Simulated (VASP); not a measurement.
The system is YS.

```xyz
2
Lattice="0.0000 2.7437 2.7437 2.7437 0.0000 2.7437 2.7437 2.7437 0.0000" Properties=species:S:1:pos:R:3 pbc="T T T"
Y     2.7437    2.7437    2.7437
S     0.0000    0.0000    0.0000
```

Program: VASP 6.6.1. Alike in all runs: task single point; level PBEsol; potentials or basis VASP PAW PBE potentials, release 64 (Y_sv, S); no spin polarisation; cell as given; smearing gaussian 0.02 eV. Hardware: 1 thread of Intel(R) Xeon(R) 6975P-C (Granite Rapids) (shared host).

Problem. Order these runs on this cell by their wall time, lowest first.
A. k mesh 8 × 8 × 8; cutoff (eV) 300
B. k mesh 14 × 14 × 14; cutoff (eV) 520
C. k mesh 8 × 8 × 8; cutoff (eV) 700

Solution. A (9.8 s), C (24 s), B (61 s).
